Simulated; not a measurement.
All numbers below come from DFT PBE, scalar-relativistic, plane waves, PAW. All cells share a 420 eV cutoff and Γ-centred k meshes spaced at most about 0.3 Å⁻¹ (about 0.25 or finer for metals, 2π included). No spin polarisation.

All energies are static (0 K, no zero-point motion).

Question: Order these relaxed structures of RuBr3 by energy, lowest first, with the energy over the lowest of them.
A.

```cif
data_structure
_symmetry_space_group_name_H-M 'P6_3/mcm'
_symmetry_Int_Tables_number 193
_cell_length_a 7.1041
_cell_length_b 7.1041
_cell_length_c 5.9133
_cell_angle_alpha 90.000
_cell_angle_beta 90.000
_cell_angle_gamma 120.000
_cell_volume 258.45
loop_
_atom_site_label
_atom_site_type_symbol
_atom_site_symmetry_multiplicity
_atom_site_Wyckoff_symbol
_atom_site_fract_x
_atom_site_fract_y
_atom_site_fract_z
_atom_site_occupancy
Ru1 Ru 2 b 0.00000 0.00000 0.00000 1
Br1 Br 6 g 0.00000 0.28524 0.25000 1
```

B.

```cif
data_structure
_symmetry_space_group_name_H-M 'Pmmm'
_symmetry_Int_Tables_number 47
_cell_length_a 2.9546
_cell_length_b 3.6591
_cell_length_c 10.2380
_cell_angle_alpha 90.000
_cell_angle_beta 90.000
_cell_angle_gamma 90.000
_cell_volume 110.69
loop_
_atom_site_label
_atom_site_type_symbol
_atom_site_symmetry_multiplicity
_atom_site_Wyckoff_symbol
_atom_site_fract_x
_atom_site_fract_y
_atom_site_fract_z
_atom_site_occupancy
Ru1 Ru 1 e 0.00000 0.50000 0.00000 1
Br1 Br 2 q 0.00000 0.00000 0.83923 1
Br2 Br 1 g 0.00000 0.50000 0.50000 1
```

Answer: A (0 meV/atom), B (467 meV/atom). Forms: A P6_3/mcm; B Pmmm. Counting Br atoms around Ru (those within 1.25 times the shortest such distance or 1.15 times the sum of covalent radii, 1.27 where that leaves under three): A has Ru 6; B has Ru 4. Origin: A, reached from a measured cell (COD), among other starts; B, invented.

Weakly bound directions are ill-defined at this level, which has no dispersion term (P6_3/mcm, Pmmm), and this can change margins and order among such cells. In Pmmm an odd number of electrons in the primitive cell allows no gap without spin; a larger cell or a magnetic state could open one. Cells relaxed within their symmetry can be saddle points. Some structure types and database cells were kept out of the candidates from the start, so a known form may be missing.
